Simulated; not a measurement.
## From three elastic constants to directional properties of ScS

The calculation used DFT PBEsol, scalar-relativistic, plane waves, PAW. Settings: 420 eV plane-wave cutoff, Γ-centred 14×14×14 mesh, Fermi-Dirac smearing of 0.15 eV. No spin polarisation.

The cell, relaxed at this level:
```cif
data_structure
_symmetry_space_group_name_H-M 'Fm-3m'
_symmetry_Int_Tables_number 225
_cell_length_a 5.1506
_cell_length_b 5.1506
_cell_length_c 5.1506
_cell_angle_alpha 90.000
_cell_angle_beta 90.000
_cell_angle_gamma 90.000
_cell_volume 136.64
loop_
_atom_site_label
_atom_site_type_symbol
_atom_site_symmetry_multiplicity
_atom_site_Wyckoff_symbol
_atom_site_fract_x
_atom_site_fract_y
_atom_site_fract_z
_atom_site_occupancy
Sc1 Sc 4 b 0.50000 0.00000 0.00000 1
S1 S 4 a 0.00000 0.00000 0.00000 1
```

In a metal, frequencies and elastic constants depend on the k mesh and the smearing, soft modes and shear constants most. Spin polarisation was left out, and a magnetic state may lie lower. A semilocal functional can close a gap that the real compound has.

With ions relaxed, on the cubic axes: C11 = 266.2, C12 = 30.3, C44 = 36.3 GPa. The density is 3.744 g/cm³.

Question: Is the crystal stable against strain, and how anisotropic is it?

Answer: Born's conditions hold: C11 + 2C12 = 326.7, C11 − C12 = 235.9 and C44 = 36.3 GPa are all positive. B = (C11 + 2C12)/3 = 108.9 GPa. The two shear moduli are C44 and C′ = (C11 − C12)/2 = 118.0 GPa, so Zener's ratio is A = C44/C′ = 0.31: the shear C44 is the soft one, as in NaCl, KCl, the halide perovskites and the bcc metals V, Nb, Cr and Mo. The Cauchy pressure C12 − C44 is -6.0 GPa; it would vanish for pair forces between atoms on inversion centres at zero pressure, and a negative value is usual with directional bonding, though many-body forces give one in some ionic oxides too.

Question: Give the sound speeds along the three symmetry directions.

Answer: The Christoffel equation gives ρv² for each branch:
```tsv
direction	branch	ρv²	GPa	v (m/s)
[100]	L	C11	266.2	8432
[100]	T (×2)	C44	36.3	3115
[110]	L	(C11 + C12 + 2C44)/2	184.6	7021
[110]	T, u ∥ [001]	C44	36.3	3115
[110]	T, u ∥ [1-10]	(C11 − C12)/2	118.0	5613
[111]	L	(C11 + 2C12 + 4C44)/3	157.3	6483
[111]	T (×2)	(C11 − C12 + C44)/3	90.7	4923
```

Question: How does Young's modulus depend on direction?

Answer: Inverting gives S11 = 3.846, S12 = -0.393, S44 = 27.533 TPa⁻¹. Along a unit vector (l, m, n), 1/E = S11 − 2(S11 − S12 − S44/2)(l²m² + m²n² + n²l²), where the last bracket is 0, 1/4 and 1/3 for [100], [110] and [111]: E = 260, 116 and 98 GPa. With A < 1 the cube edge is stiffest. For a film on (001), the biaxial modulus is C11 + C12 − 2C12²/C11 = 290 GPa and the normal strain is −2C12/C11 = -0.23 times the in-plane one.

Cost: 2 runs of about 1.6 core-minutes in all, on Intel Xeon Platinum 8259CL (Skylake/Cascade Lake) (shared hosts).